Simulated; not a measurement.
# GeS2: checking a database structure before trusting its electric field gradients

The cell is a structure deposited in the COD, atoms as given.

Space group Fdd2 (No. 43); a = 11.6600, b = 22.3400, c = 6.8600 Å.

```csv
site,Wyckoff,site symmetry,x,y,z
Ge1,8a,..2,0.0000,0.0000,0.0000
Ge3,16b,1,0.6250,0.8610,0.5000
S7,16b,1,0.5220,0.4200,0.8170
S11,16b,1,0.6520,0.5140,0.1830
S15,16b,1,0.5620,0.3750,0.2780
```

One atom of each set is listed; the run and its k-mesh use a cell of 18 atoms with edges of 11.68, 6.76, 12.60 Å.

All values are calculated (DFT, PBE, plane waves and PAW, scalar-relativistic, 420 eV cutoff, Γ-centred 5×5×5 k-points, Fermi–Dirac smearing 0.02 eV), not measured.

Q: Do the atoms and the cell lie near the calculated equilibrium?

A: No. The largest force is 3.2 eV/Å, on atom 15 (S: 2 Ge at 2.07–2.21 Å, angle 107°), and the pressure is 7.9 GPa, with principal stresses up to 13 GPa in size. Such values can come from imprecise or misplaced coordinates, missing atoms or a wrong setting of the space group; the run alone doesn't tell which, and gradients calculated on this entry can't be taken for those of the compound at ambient conditions.

Time and hardware: the run behind this (18 atoms in its input) took 3 min of wall time on one thread of Arm Neoverse V2. Command: `dft run input.yaml --threads 1 --pin off --max-ram 3072MiB --backend cpu --events-out ev --progress --plain --runs-dir out`. The host was shared with other jobs. The program was a development build.
